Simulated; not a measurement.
## CsH: ab initio molecular dynamics

Theory: DFT PBEsol, scalar-relativistic, plane waves, PAW. Settings: plane waves to 420 eV, k-mesh 2×2×2 (shifted by 0.5, 0.5, 0.5 steps), Fermi–Dirac smearing 0.069 eV. The mesh is coarse. Spin–orbit coupling is left out, which matters for the heavy elements here. No spin polarisation.

16 atoms, starting at 1.02 times the perfect crystal's volume (space group Pm-3m, not the usual structure, the cell as given, not relaxed at this level); Nosé–Hoover thermostat at 800 K, fixed cell; 27 steps of 0.25 fs. The run is short and not equilibrated.

First frame:

```yaml
crystal:
  lattice:
    - [7.68739, 0.00000, 0.00000]
    - [0.00000, -7.68739, 0.00000]
    - [0.00000, 0.00000, -7.68739]
  atoms:
    - { symbol: Cs, position: [0.00000, 0.50000, 0.50000] }
    - { symbol: Cs, position: [0.00000, 0.50000, 0.00000] }
    - { symbol: Cs, position: [0.00000, 0.00000, 0.50000] }
    - { symbol: Cs, position: [0.00000, 0.00000, 0.00000] }
    - { symbol: Cs, position: [0.50000, 0.50000, 0.50000] }
    - { symbol: Cs, position: [0.50000, 0.50000, 0.00000] }
    - { symbol: Cs, position: [0.50000, 0.00000, 0.50000] }
    - { symbol: Cs, position: [0.50000, 0.00000, 0.00000] }
    - { symbol: H, position: [0.25000, 0.25000, 0.25000] }
    - { symbol: H, position: [0.25000, 0.25000, 0.75000] }
    - { symbol: H, position: [0.25000, 0.75000, 0.25000] }
    - { symbol: H, position: [0.25000, 0.75000, 0.75000] }
    - { symbol: H, position: [0.75000, 0.25000, 0.25000] }
    - { symbol: H, position: [0.75000, 0.25000, 0.75000] }
    - { symbol: H, position: [0.75000, 0.75000, 0.25000] }
    - { symbol: H, position: [0.75000, 0.75000, 0.75000] }
```

| Property | Result |
| --- | --- |
| Mean temperature over the second half | 733 K |
| Mean pressure over the second half (kinetic part included) | -0.6 GPa |
| Mean potential energy above the perfect crystal (as given, at volume ratio 1; besides heat the difference comes from the volume, 2 % larger; its own run had another smearing, without effect beside its gap) | 12 meV/atom |
| Drift of the conserved energy over the run | 0.0016 meV/atom |
| Mean-square drift of Cs from first to last step (mean shift of all atoms removed) | 0.00 Å² |
| Mean-square drift of H from first to last step (mean shift of all atoms removed) | 0.08 Å² |

Pair distribution functions g(r), second half of the run, up to half the cell's height:

```csv
r (Å),Cs-H,H-H
2.85,0.0,0.0
2.95,0.1,0.0
3.05,1.7,0.0
3.15,3.9,0.1
3.25,8.9,0.3
3.35,9.1,0.4
3.45,5.6,0.3
3.55,2.5,0.6
3.65,0.8,1.5
3.75,0.0,4.4
```

Along the run (potential energy from its first value; pressure with the kinetic part):

```csv
t (fs),T (K),ΔE_pot (meV/atom),P (GPa)
0.00,800,0.0,-0.7
0.25,800,0.0,-0.7
0.50,799,0.1,-0.7
0.75,799,0.2,-0.7
1.00,797,0.3,-0.7
1.25,796,0.5,-0.7
1.50,794,0.7,-0.7
1.75,792,0.9,-0.7
2.00,790,1.2,-0.7
2.25,787,1.6,-0.7
2.50,784,1.9,-0.7
2.75,781,2.3,-0.7
3.00,777,2.8,-0.7
3.25,773,3.2,-0.7
3.50,769,3.7,-0.7
3.75,765,4.3,-0.7
4.00,760,4.8,-0.7
4.25,755,5.5,-0.7
4.50,750,6.1,-0.7
4.75,744,6.8,-0.6
5.00,738,7.5,-0.6
5.25,732,8.2,-0.6
5.50,726,9.0,-0.6
5.75,720,9.7,-0.6
6.00,713,10.6,-0.6
6.25,706,11.4,-0.6
6.50,699,12.3,-0.6
6.75,692,13.2,-0.6
```

Cost: 1 run of about 5.7 core-minutes (earlier runs that led there not counted), on Arm Neoverse N1 (shared hosts).